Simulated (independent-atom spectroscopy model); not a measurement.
LiAg₃Ir₂O₆: X-ray fluorescence

Material: LiAg₃Ir₂O₆, density 8.91 g/cm³ (from a cell in the Crystallography Open Database). Simulated primary fluorescence of a thick homogeneous sample (Sherman equation, xraylib cascade cross sections); no secondary enhancement or detector response. Only a fixed set of main lines is modelled (Kα, Kβ; from Sc Lℓ, Lη, Lα, Lβ1-4,6,15, Lγ1-3; from Gd Mα and Mβ, which are rough), and Siegbahn partners within 80 eV are merged at their weighted mean. Lines under 1 keV or 0.3 % are left out.

Conditions: 59.54 keV photons, incidence 45°, take-off 45° from the surface.

```
energy (keV)  assignment  relative intensity  depth (μm)
       9.167    Ir Lα1,2                 5.7         6.1
      10.510      Ir Lβ4                 1.4         8.6
      10.708      Ir Lβ1                 4.7         9.0
      10.868      Ir Lβ3                 1.8         9.4
      10.919   Ir Lβ2,15                 1.6         9.5
      12.513      Ir Lγ1                0.78         7.7
      12.924      Ir Lγ3                0.33         6.6
      21.990      Ag Kα2                52.0          21
      22.163      Ag Kα1               100.0          22
      24.932    Ag Kβ1,3                35.5          28
      25.456      Ag Kβ2                 6.3          30
```

The depth is the 1/e sampling depth of each line in this geometry.

No peak is listed for Li, O: its lines are not excited, lie outside the range or fall under the cut.
